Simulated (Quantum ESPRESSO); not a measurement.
# CdAu (P1) in Quantum ESPRESSO: reference runs

Reference runs on CdAu: the cell as given.

Program: Quantum ESPRESSO 7.5. These are calculated values, not measurements. Logs are shortened: lines on timing, memory, paths and dates and some standing lists are left out, and cuts for length are marked.

## 1. The crystal as given

The typed cell holds 2 atoms: a = 3.301 Å, b = 3.458 Å, c = 3.272 Å, α = 83.84°, β = 91.02°, γ = 87.84°.

## 2. Single point, PBE

File pw.in:

```
&CONTROL
  calculation = 'scf'
  prefix = 'pwscf'
  outdir = './tmp'
  pseudo_dir = './pseudo'
  tprnfor = .true.
  tstress = .true.
  disk_io = 'low'
/
&SYSTEM
  ibrav = 0
  nat = 2
  ntyp = 2
  ecutwfc = 60
  ecutrho = 480
  nbnd = 23
  occupations = 'smearing'
  smearing = 'fd'
  degauss = 0.00367493
/
&ELECTRONS
  conv_thr = 4d-10
  electron_maxstep = 120
  mixing_beta = 0.5
/
ATOMIC_SPECIES
Cd   112.4140 Cd.pbe-dn-rrkjus_psl.0.3.1.UPF
Au   196.9666 Au_ONCV_PBE-1.0.oncvpsp.upf
CELL_PARAMETERS angstrom
   3.3004525400    0.0646626600   -0.0311526700
   0.0646626600    3.4528866300    0.1811187800
  -0.0311526700    0.1811187800    3.2666608300
ATOMIC_POSITIONS crystal
Cd     0.5018065400    0.5056081300    0.4969962800
Au     0.9981934600    0.9943918700    0.0030037200
K_POINTS automatic
8 8 8 0 0 0
```

File pp_density.in:

```
&INPUTPP
  prefix = 'pwscf'
  outdir = './tmp'
  filplot = 'density.dat'
  plot_num = 0
/
&PLOT
  nfile = 1
  filepp(1) = 'density.dat'
  iflag = 3
  output_format = 6
  fileout = 'density.cube'
/
```

File pp_potential.in:

```
&INPUTPP
  prefix = 'pwscf'
  outdir = './tmp'
  filplot = 'potential.dat'
  plot_num = 11
/
&PLOT
  nfile = 1
  filepp(1) = 'potential.dat'
  iflag = 3
  output_format = 6
  fileout = 'potential.cube'
/
```

Potentials or basis: SSSP 1.3 efficiency PBE.

The run is started by

```console
OMP_NUM_THREADS=1 pw.x -in pw.in > pw.out
OMP_NUM_THREADS=1 pp.x -in pp_density.in > pp_density.out
OMP_NUM_THREADS=1 pp.x -in pp_potential.in > pp_potential.out
```

pw.out:

```text
This program is part of the open-source Quantum ESPRESSO suite
     for quantum simulation of materials; please cite
         "P. Giannozzi et al., J. Phys.:Condens. Matter 21 395502 (2009);
         "P. Giannozzi et al., J. Phys.:Condens. Matter 29 465901 (2017);
         "P. Giannozzi et al., J. Chem. Phys. 152 154105 (2020);
     in publications or presentations arising from this work. More details at

     file Cd.pbe-dn-rrkjus_psl.0.3.1.UPF: wavefunction(s)  4D renormalized

     G-vector sticks info
     --------------------
     sticks:   dense  smooth     PW     G-vecs:    dense   smooth      PW
     Sum        1551     785    239                44437    15709    2673

     Using Slab Decomposition

     bravais-lattice index     =            0
     lattice parameter (alat)  =       6.2384  a.u.
     unit-cell volume          =     250.3710 (a.u.)^3
     number of atoms/cell      =            2
     number of atomic types    =            2
     number of electrons       =        31.00
     number of Kohn-Sham states=           23
     kinetic-energy cutoff     =      60.0000  Ry
     charge density cutoff     =     480.0000  Ry
     scf convergence threshold =      4.0E-10
     mixing beta               =       0.5000
     number of iterations used =            8  plain     mixing
     Exchange-correlation= PBE
                           (   1   4   3   4   0   0   0)

     celldm(1)=   6.238426  celldm(2)=   0.000000  celldm(3)=   0.000000
     celldm(4)=   0.000000  celldm(5)=   0.000000  celldm(6)=   0.000000

     crystal axes: (cart. coord. in units of alat)
               a(1) = (   0.999764   0.019587  -0.009437 )
               a(2) = (   0.019587   1.045939   0.054864 )
               a(3) = (  -0.009437   0.054864   0.989528 )

     reciprocal axes: (cart. coord. in units 2 pi/alat)
               b(1) = (  1.000715 -0.019297  0.010613 )
               b(2) = ( -0.019297  0.959240 -0.053369 )
               b(3) = (  0.010613 -0.053369  1.013644 )

     PseudoPot. # 1 for Cd read from file:
     Cd.pbe-dn-rrkjus_psl.0.3.1.UPF
     Pseudo is Ultrasoft + core correction, Zval = 12.0
     Generated using "atomic" code by A. Dal Corso  v.5.0.99 svn rev. 10869
     Using radial grid of 1239 points,  6 beta functions with:
                l(1) =   0
                l(2) =   0
                l(3) =   1
                l(4) =   1
                l(5) =   2
                l(6) =   2
     Q(r) pseudized with 0 coefficients

     PseudoPot. # 2 for Au read from file:
     Au_ONCV_PBE-1.0.oncvpsp.upf
     Pseudo is Norm-conserving, Zval = 19.0
     Generated using ONCVPSP code by D. R. Hamann
     Using radial grid of 1278 points,  8 beta functions with:
                l(1) =   0
                l(2) =   0
                l(3) =   1
                l(4) =   1
                l(5) =   2
                l(6) =   2
                l(7) =   3
                l(8) =   3

     atomic species   valence    mass     pseudopotential
     Cd               12.00   112.41400     Cd( 1.00)
     Au               19.00   196.96660     Au( 1.00)

     No symmetry found

   Cartesian axes

     site n.     atom                  positions (alat units)
         1        Cd     tau(   1) = (   0.5069015   0.5659313   0.5147958  )
         2        Au     tau(   2) = (   1.0174067   1.0597896   0.0481089  )

     number of k points=   260  Fermi-Dirac smearing, width (Ry)=  0.0037

     Number of k-points >= 100: set verbosity='high' to print them.

     Dense  grid:    44437 G-vectors     FFT dimensions: (  45,  45,  45)

     Smooth grid:    15709 G-vectors     FFT dimensions: (  32,  36,  32)

     Initial potential from superposition of free atoms

     starting charge      30.9950, renormalised to      31.0000
     Starting wfcs are   19 randomized atomic wfcs +    4 random wfcs

     Self-consistent Calculation

     iteration #  1     ecut=    60.00 Ry     beta= 0.50
     Davidson diagonalization with overlap
     ethr =  1.00E-02,  avg # of iterations =  5.0

     Threshold (ethr) on eigenvalues was too large:
     Diagonalizing with lowered threshold

     Davidson diagonalization with overlap
     ethr =  5.49E-05,  avg # of iterations =  5.5

     total energy              =    -396.93148122 Ry
     estimated scf accuracy    <       0.01733810 Ry

     iteration #  2     ecut=    60.00 Ry     beta= 0.50
     Davidson diagonalization with overlap
     ethr =  5.59E-05,  avg # of iterations =  2.0

     total energy              =    -396.93637249 Ry
     estimated scf accuracy    <       0.00169573 Ry

     iteration #  3     ecut=    60.00 Ry     beta= 0.50
     Davidson diagonalization with overlap
     ethr =  5.47E-06,  avg # of iterations =  2.8

     total energy              =    -396.93669455 Ry
     estimated scf accuracy    <       0.00018375 Ry

     iteration #  4     ecut=    60.00 Ry     beta= 0.50
     Davidson diagonalization with overlap
     ethr =  5.93E-07,  avg # of iterations =  2.6

     total energy              =    -396.93672970 Ry
     estimated scf accuracy    <       0.00004495 Ry

     iteration #  5     ecut=    60.00 Ry     beta= 0.50
     Davidson diagonalization with overlap
     ethr =  1.45E-07,  avg # of iterations =  1.9

     total energy              =    -396.93673556 Ry
     estimated scf accuracy    <       0.00000280 Ry

     iteration #  6     ecut=    60.00 Ry     beta= 0.50
     Davidson diagonalization with overlap
     ethr =  9.04E-09,  avg # of iterations =  2.7

     total energy              =    -396.93673644 Ry
     estimated scf accuracy    <       0.00000079 Ry

     iteration #  7     ecut=    60.00 Ry     beta= 0.50
     Davidson diagonalization with overlap
     ethr =  2.54E-09,  avg # of iterations =  2.0

     total energy              =    -396.93673659 Ry
     estimated scf accuracy    <          9.8E-09 Ry

     iteration #  8     ecut=    60.00 Ry     beta= 0.50
     Davidson diagonalization with overlap
     ethr =  3.18E-11,  avg # of iterations =  4.6

     total energy              =    -396.93673660 Ry
     estimated scf accuracy    <          9.4E-09 Ry

     iteration #  9     ecut=    60.00 Ry     beta= 0.50
     Davidson diagonalization with overlap
     ethr =  3.02E-11,  avg # of iterations =  2.0

     End of self-consistent calculation

     Number of k-points >= 100: set verbosity='high' to print the bands.

     the Fermi energy is    16.1410 ev

!    total energy              =    -396.93673660 Ry
     estimated scf accuracy    <          6.4E-11 Ry
     smearing contrib. (-TS)   =      -0.00030698 Ry
     internal energy E=F+TS    =    -396.93642962 Ry

     The total energy is F=E-TS. E is the sum of the following terms:
     one-electron contribution =    -129.08841523 Ry
     hartree contribution      =      85.39774878 Ry
     xc contribution           =     -68.32475864 Ry
     ewald contribution        =    -284.92100453 Ry

     convergence has been achieved in   9 iterations

     Forces acting on atoms (cartesian axes, Ry/au):

     atom    1 type  1   force =     0.00026993   -0.00856416    0.00654103
     atom    2 type  2   force =    -0.00026993    0.00856416   -0.00654103

     Total force =     0.015245     Total SCF correction =     0.000028

     Computing stress (Cartesian axis) and pressure

          total   stress  (Ry/bohr**3)                   (kbar)     P=       66.90
   0.00047393  -0.00018896   0.00014032           69.72      -27.80       20.64
  -0.00018896   0.00043957  -0.00039408          -27.80       64.66      -57.97
   0.00014032  -0.00039408   0.00045081           20.64      -57.97       66.32

=------------------------------------------------------------------------------=
   JOB DONE.
=------------------------------------------------------------------------------=
```

It took 2.5 min on 1 thread of Intel Xeon Platinum 8488C (Sapphire Rapids), shared host; peak memory 0.4 GiB.

Results:

| Property | Result |
| --- | --- |
| Free energy | -5400.5994 eV |
| Pressure | 6.7 GPa |
| Largest force | 0.277 eV/Å |
| Band gap on the k mesh | none (metal or under the smearing width) |

Forces in eV/Å, atoms in the order of the input:
```
Cd   0.007 -0.220  0.168
Au  -0.007  0.220 -0.168
```

Stress tensor (GPa, compression positive):
```
 6.97 -2.78  2.06
-2.78  6.47 -5.80
 2.06 -5.80  6.63
```

Levels at points of the mesh, in eV from the Fermi level:
```csv
k point,band 14,band 15,band 16,band 17,band 18,band 19
"(0.00, 0.00, 0.00)",-3.68,-3.51,3.99,5.14,5.58,8.12
"(0.00, 0.00, -0.50)",-4.53,-3.91,-2.39,8.68,9.20,10.92
"(0.00, -0.50, 0.00)",-4.44,-3.78,-2.96,9.84,10.08,10.33
"(0.00, -0.50, -0.50)",-3.30,-2.19,-1.03,-0.03,2.89,10.73
"(-0.50, 0.00, 0.00)",-4.42,-3.92,-2.52,9.47,10.13,10.70
"(-0.50, 0.00, -0.50)",-3.14,-1.55,-1.29,0.79,2.80,9.10
"(-0.50, -0.50, 0.00)",-3.33,-1.92,-1.49,0.22,2.39,10.32
"(-0.50, -0.50, -0.50)",-3.13,1.68,1.79,3.40,4.14,4.77
```

Caveat: the cell was measured hot, at 673 K. The run has no spin-orbit coupling, so splittings on Au are missing.
